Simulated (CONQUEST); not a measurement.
# Pb (Fm-3m) in CONQUEST: further runs

One crystal, Pb, is run at these levels: LDA, PBE; tasks: single point.

Program: CONQUEST 1.3. These are calculated values, not measurements. Logs are shortened: lines on timing, memory, paths and dates and some standing lists are left out, and cuts for length are marked.

**1. Starting point**

It takes space group Fm-3m (No. 225, cubic). The conventional cell has a = 4.950 Å, b = 4.950 Å, c = 4.950 Å, α = 90.00°, β = 90.00°, γ = 90.00°. Pb (site symmetry m-3m) has 12 Pb at 3.50 Å as nearest neighbours.

**2. Single point, LDA, collinear spin, ferromagnetic start**

Conquest_input

```
IO.Title Pb
IO.Coordinates coords.dat
IO.FractionalAtomicCoords F
IO.Iprint 2
IO.Iprint_init 1
General.NumberOfSpecies 1
General.PseudopotentialType hamann
AtomMove.TypeOfRun static
AtomMove.FullStress T
Grid.GridCutoff 80
DM.SolutionMethod diagon
Diag.MPMesh T
Diag.GammaCentred T
Diag.MPMeshX 6
Diag.MPMeshY 6
Diag.MPMeshZ 4
Diag.kT 0.00183747
minE.SCTolerance 1e-6
SC.MaxIters 100
IO.AtomChargeOutput T
Spin.SpinPolarised T
Spin.FixSpin T
SC.LinearMixingFactor 0.3
SC.MaxPulay 8
Spin.Magn 2
IO.DumpChargeDensity T
%block ChemicalSpeciesLabel
1 207.200 Pb
%endblock
```

coords.dat

```
    6.6144323279     0.0000000000     0.0000000000
    0.0000000000     6.6144323279     0.0000000000
    0.0000000000     0.0000000000     9.3542199059
2
  0.0000000000   0.0000000000   0.0000000000 1 T T T
  3.3072161640   3.3072161640   4.6771099530 1 T T T
```

Potentials or basis: PseudoDojo NC LDA, DZP, grid cutoff 80 Ha.

Started as:

```console
> Conquest
```

What it wrote:

```text
Simulation cell dimensions:     6.6144 a0 x     6.6144 a0 x     9.3542 a0

      Atomic coordinates (a0)
         Atom         X         Y         Z  Species
            1    0.0000    0.0000    0.0000        1
            2    3.3072    3.3072    4.6771        1

         Monkhorst-Pack mesh:   6 x   6 x   4 gamma-centred
        This calculation includes non-local pseudopotentials,
         with a maximum core radius of      7.45175116

    Job title: Pb
    Job to be run: static calculation

    Ground state search:
      Support functions represented with PAO basis
      1:1 PAO to SF mapping
      Spin-polarised electrons; population difference fixed at   2.000000
      Solving for the K matrix using diagonalisation
      Using Fermi-Dirac smearing

    Integration grid size:     32 x   32 x   40

    Integration grid spacing:  0.207 a0 x 0.207 a0 x 0.234 a0

    Number of species:  1
    --------------------------------------------------------
    |   #  mass (au)  Charge (e)  SF Rad (a0)  NSF  Label  |
    --------------------------------------------------------
    |   1    207.200      14.000        7.717   18  Pb     |
    --------------------------------------------------------
          SCF tolerance:                 0.00000100
          SCF iterations:               100

    LibXC version:  6. 2. 2
    Using the LDA functional Slater exchange
    Using the LDA functional Perdew & Wang

           radial cut-off to be used is taken to be max PAO cut-off radius for this species:    7.451751

           greatest ang. mom. for making density from PAOs:  2
    Minimum blocs/proc is      640. Maximum blocs/proc is      640
    set_atom_dens: In set_atomic_density, electrons (spin=1):      15.000000000000
    set_atom_dens: In set_atomic_density, electrons (spin=2):      13.000000000000
 matrix_size & matrix_size_padH =           36          36

    Screened ion int: energy:    -106.271127557553 Ha

    new_SC_potl: Starting.  Tolerance:  0.10000E-05

    PulayMixSC: Starting Pulay mixing, A_up =  0.300 A_dn =  0.300
    PulayMixSC: Spin populations are fixed.
          Harris-Foulkes Energy            :      -140.434543469937637 Ha
          GroundState Energy (E-(1/2)TS)   :      -140.434683306150220 Ha
          Free Energy (E-TS)               :      -140.434823142362802 Ha
          DFT Total Energy                 :      -140.435989918757230 Ha
          Total number of electrons        :        27.999999999999631
          Number of electrons spin up      :        14.999999999999766
          Number of electrons spin down    :        12.999999999999867
          Spin polarisation (NeUP - NeDN)  :         1.999999999999899
    PulayMixSC: Pulay iteration     1 residual:              0.51304E-02
          Harris-Foulkes Energy            :      -140.435800838292124 Ha
          GroundState Energy (E-(1/2)TS)   :      -140.435944362593602 Ha
          Free Energy (E-TS)               :      -140.436087886895081 Ha
          DFT Total Energy                 :      -140.438496500017720 Ha
          Total number of electrons        :        28.000012020476284
          Number of electrons spin up      :        15.000007478275636
          Number of electrons spin down    :        13.000004542200648
          Spin polarisation (NeUP - NeDN)  :         2.000002936074988
    PulayMixSC: Pulay iteration     2 residual:              0.36161E-02
          Harris-Foulkes Energy            :      -140.441757097517524 Ha
          GroundState Energy (E-(1/2)TS)   :      -140.441903278130042 Ha
          Free Energy (E-TS)               :      -140.442049458742559 Ha
          DFT Total Energy                 :      -140.438258988876782 Ha
          Total number of electrons        :        28.000038515870003
          Number of electrons spin up      :        15.000022204303887
          Number of electrons spin down    :        13.000016311566116
          Spin polarisation (NeUP - NeDN)  :         2.000005892737772
    PulayMixSC: Pulay iteration     3 residual:              0.98830E-03
          Harris-Foulkes Energy            :      -140.440150956253348 Ha
          GroundState Energy (E-(1/2)TS)   :      -140.440303995404491 Ha
          Free Energy (E-TS)               :      -140.440457034555607 Ha
          DFT Total Energy                 :      -140.439213083259773 Ha
          Total number of electrons        :        28.000036929764065
          Number of electrons spin up      :        15.000024281750624
          Number of electrons spin down    :        13.000012648013440
          Spin polarisation (NeUP - NeDN)  :         2.000011633737184
    PulayMixSC: Pulay iteration     4 residual:              0.51778E-03
          Harris-Foulkes Energy            :      -140.439573176256545 Ha
          GroundState Energy (E-(1/2)TS)   :      -140.439722852508368 Ha
          Free Energy (E-TS)               :      -140.439872528760219 Ha
          DFT Total Energy                 :      -140.439555832433484 Ha
          Total number of electrons        :        28.000031617804297
          Number of electrons spin up      :        15.000023308497823
          Number of electrons spin down    :        13.000008309306475
          Spin polarisation (NeUP - NeDN)  :         2.000014999191349
    PulayMixSC: Pulay iteration     5 residual:              0.13740E-03
          Harris-Foulkes Energy            :      -140.439561764218070 Ha
          GroundState Energy (E-(1/2)TS)   :      -140.439711877864681 Ha
          Free Energy (E-TS)               :      -140.439861991511293 Ha
          DFT Total Energy                 :      -140.439562584112593 Ha
          Total number of electrons        :        28.000033112076583
          Number of electrons spin up      :        15.000023598555112
          Number of electrons spin down    :        13.000009513521471
          Spin polarisation (NeUP - NeDN)  :         2.000014085033641
    PulayMixSC: Pulay iteration     6 residual:              0.56191E-04
          Harris-Foulkes Energy            :      -140.439562332240854 Ha
          GroundState Energy (E-(1/2)TS)   :      -140.439712395708199 Ha
          Free Energy (E-TS)               :      -140.439862459175544 Ha
[... 45 lines left out ...]
          DFT Total Energy                 :      -140.439562903266534 Ha
          Total number of electrons        :        28.000033150584876
          Number of electrons spin up      :        15.000024015293377
          Number of electrons spin down    :        13.000009135291501
          Spin polarisation (NeUP - NeDN)  :         2.000014880001876
    PulayMixSC: Pulay iteration    12 residual:              0.47491E-05
          Harris-Foulkes Energy            :      -140.439563175371006 Ha
          GroundState Energy (E-(1/2)TS)   :      -140.439713222241323 Ha
          Free Energy (E-TS)               :      -140.439863269111612 Ha
          DFT Total Energy                 :      -140.439562894474108 Ha
          Total number of electrons        :        28.000032024556837
          Number of electrons spin up      :        15.000023469603546
          Number of electrons spin down    :        13.000008554953293
          Spin polarisation (NeUP - NeDN)  :         2.000014914650253
    PulayMixSC: Pulay iteration    13 residual:              0.11902E-04
          Harris-Foulkes Energy            :      -140.439562667591133 Ha
          GroundState Energy (E-(1/2)TS)   :      -140.439712776324797 Ha
          Free Energy (E-TS)               :      -140.439862885058432 Ha
          DFT Total Energy                 :      -140.439562625309236 Ha
          Total number of electrons        :        28.000034083012586
          Number of electrons spin up      :        15.000024198534248
          Number of electrons spin down    :        13.000009884478340
          Spin polarisation (NeUP - NeDN)  :         2.000014314055909
    PulayMixSC: Pulay iteration    14 residual:              0.38135E-05
          Harris-Foulkes Energy            :      -140.439562723316158 Ha
          GroundState Energy (E-(1/2)TS)   :      -140.439712822040150 Ha
          Free Energy (E-TS)               :      -140.439862920764114 Ha
          DFT Total Energy                 :      -140.439562715542252 Ha
          Total number of electrons        :        28.000033233114053
          Number of electrons spin up      :        15.000023406936030
          Number of electrons spin down    :        13.000009826178022
          Spin polarisation (NeUP - NeDN)  :         2.000013580758008
    PulayMixSC: Pulay iteration    15 residual:              0.16503E-05
          Harris-Foulkes Energy            :      -140.439562830371926 Ha
          GroundState Energy (E-(1/2)TS)   :      -140.439712925691452 Ha
          Free Energy (E-TS)               :      -140.439863021010979 Ha
          DFT Total Energy                 :      -140.439562828131642 Ha
          Total number of electrons        :        28.000032475081394
          Number of electrons spin up      :        15.000022847110850
          Number of electrons spin down    :        13.000009627970543
          Spin polarisation (NeUP - NeDN)  :         2.000013219140307
    PulayMixSC: Pulay iteration    16 residual:              0.88464E-06
    PulayMixSC: Reached SCF tolerance of  0.88464E-06 after     16 iterations
      | Number of electrons (u/d)=        15.000023       13.000010
      |* band energy as 2Tr[K.H] =       -18.024114640158821 Ha
      |  screened ion-ion energy =      -106.271127557552575 Ha
      |  Ha correction           =         0.613331933107848 Ha
      |  XC correction           =       -16.757646692285718 Ha
      | GS Energy as E-(1/2)TS   =      -140.439712925691452 Ha
      | Free Energy as E-TS      =      -140.439863021010979 Ha
      |* Harris-Foulkes energy   =      -140.439562830371926 Ha
      |* DFT total energy        =      -140.439562828131642 Ha
      |  estimated accuracy      =        -0.000000002240284 Ha

    force: Forces on atoms (Ha/a0)
    force:  Atom   X              Y              Z
    force:     1   0.0000000000   0.0000000000   0.0000000000
    force:     2  -0.0000000001  -0.0000000001  -0.0000000001

    force: Maximum force :        0.00000000(Ha/a0) on atom         2 in z direction
    force: Force Residual:        0.00000000 Ha/a0
    force: Total stress:         -2.13711147     0.00000000     0.00000000 GPa
                            -0.00000000    -2.13711147     0.00000000
                            -0.00000000    -0.00000000    -3.19656878
    force: Average pressure:      2.49026391 GPa

    force: Finished force
    get_E_and_F: Change in energy during last step of electronic optimisation: -0.10706E-06

    BIBLIOGRAPHY: Please consider citing the following references in the conquest.bib file

    CONQUEST:         Bowler2002pt, Miyazaki2004, Nakata2020
    Basis:            Bowler2019
    DM:               Bowler:2006xr
    Pseudopotentials: Hamann2013, Bowler2019
    XC references from LibXC:
      P. A. M. Dirac.,  Math. Proc. Cambridge Philos. Soc. 26, 376 (1930)
```

Run time: 43 s. Hardware: 1 thread of AMD EPYC 9R45 (Zen 5), shared host; peak memory 0.37 GiB.

Results:

```
Free energy  : -3821.5634 eV
Pressure     : 2.5 GPa
Net moment   : 2.00 μB per cell
Site moments : Pb +1.00 μB
```

Caveat: the basis of atomic orbitals isn't converged, which shifts pressures, moduli and gaps; the total moment is fixed, so each spin has its own Fermi level.

[end of part 1 of 2]
